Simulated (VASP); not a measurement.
The system is TiAu.

```
Au Ti
1.0
     3.25400    0.00000    0.00000
     0.00000    3.25400    0.00000
     0.00000    0.00000    3.25400
Au Ti
1 1
Direct
  0.00000 0.00000 0.00000
  0.50000 0.50000 0.50000
```

Measurements of this composition are mostly on another form, of space group No. 51.

```yaml
Program: VASP 6.6.1
Task: single point
Functional: PBE
Potentials_or_basis: VASP PAW PBE potentials, release 64 (Au, Ti_sv)
Cutoff: 520 eV
k_mesh: 8 × 8 × 8
Occupations: fermi-dirac, width 0.05 eV
Spin: no spin polarisation
```

On this cell: pressure 1.0 GPa; largest force zero by symmetry; band gap on the k mesh none (metal or under the smearing width).

The same run follows on a disturbed copy (atoms moved at random, drawn with an rms of 0.05 Å):

```
CELL_PARAMETERS angstrom
3.25400 0.00000 0.00000
0.00000 3.25400 0.00000
0.00000 0.00000 3.25400
ATOMIC_POSITIONS crystal
Au 0.00425 0.98622 0.00739
Ti 0.50773 0.50290 0.50176
```

**Question.** What does the disturbed cell give?

**Answer.** The energy (extrapolated to zero smearing) moves by +2.3 meV/atom; pressure 1.2 GPa; largest force 0.161 eV/Å; band gap on the k mesh none (metal or under the smearing width).

Forces in eV/Å, atoms in the order of the input:
```
Au   0.032  0.149 -0.051
Ti  -0.032 -0.149  0.051
```

Stress tensor (GPa, compression positive):
```
 1.18  0.03 -0.01
 0.03  1.15 -0.06
-0.01 -0.06  1.18
```

Time and hardware: of two timed runs behind this (PBE single point; inputs of 2 atoms), the shorter took 9.1 s of wall time and the longer 52 s, on one MPI rank of Intel Xeon 6975P-C (Granite Rapids). Launch command: `mpirun -np 1 vasp_std > vasp.out`. The hosts were shared with other jobs.
